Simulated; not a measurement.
Rb3Bi, space group Fm-3m, a test of the smearing width

Computed with the DFT code, driven from Python.

`rb3bi.cif`
```cif
data_Rb3Bi
_cell_length_a 6.375781
_cell_length_b 6.375781
_cell_length_c 6.375781
_cell_angle_alpha 60.00000
_cell_angle_beta 60.00000
_cell_angle_gamma 60.00000
_symmetry_space_group_name_H-M 'P 1'
_symmetry_Int_Tables_number 1
loop_
_symmetry_equiv_pos_as_xyz
'x, y, z'
loop_
_atom_site_label
_atom_site_type_symbol
_atom_site_fract_x
_atom_site_fract_y
_atom_site_fract_z
Rb1 Rb    0.750000    0.750000    0.750000
Rb2 Rb    0.500000    0.500000    0.500000
Rb3 Rb    0.250000    0.250000    0.250000
Bi4 Bi    0.000000    0.000000    0.000000
```

Typed at the interpreter:
```pycon
>>> import dft as az
>>> from ase.io import read
>>> from tabulate import tabulate
>>> atoms = read("rb3bi.cif")
>>> xtal = az.Crystal.from_ase(atoms)
>>> job = (
...     xtal.calculation()
...     .functional("lda")
...     .kpoints(5, 5, 5, center="gamma")
... )
>>> rows = []
>>> for value in [0.5, 0.3, 0.2, 0.1]:
...     rep = job.occupations("fermi_dirac", width=value).run().report
...     rows.append((value, rep["free_energy_ev"] / len(rep["lattice"]["sites"]), rep["n_iterations"], rep["n_kpoints"]))
...
DeckWarning: basis.ecutwfc = 420 eV, auto-derived from the records' recommended cutoffs: set by Rb (normal level)
>>> print(tabulate(rows, headers=["width (eV)", "F/atom (eV)", "iterations", "k-points"], floatfmt=".4f", tablefmt="simple"))
  width (eV)    F/atom (eV)    iterations    k-points
------------  -------------  ------------  ----------
      0.5000     -5400.0354             8          10
      0.3000     -5399.9322             6          10
      0.2000     -5399.9131             7          10
      0.1000     -5399.9079             7          10
>>> # differences from the last row
>>> for row in rows[:-1]:
...     shift = 1000 * (row[1] - rows[-1][1])
...     print(f"{row[0]}: {shift:+.2f} meV/atom" + ("  (within 2 meV)" if abs(shift) < 2 else ""))
...
0.5: -127.59 meV/atom
0.3: -24.31 meV/atom
0.2: -5.24 meV/atom
```

Going from 0.1 to 0.5 eV changes F by -127.6 meV an atom. 

A Fermi-Dirac width this large means warm electrons, whose thermal share enters the free energy. The narrowest width needs the finest mesh, so the last row is no converged reference. Spin-orbit coupling, which matters for elements this heavy, is left out. The structure comes from a database of computed cells and needn't be a stable or known phase. Warnings are shown shortened and without file and line. Run time: 16 s on 1 thread of Arm Neoverse N1 (shared host), peak memory 0.5 GiB.
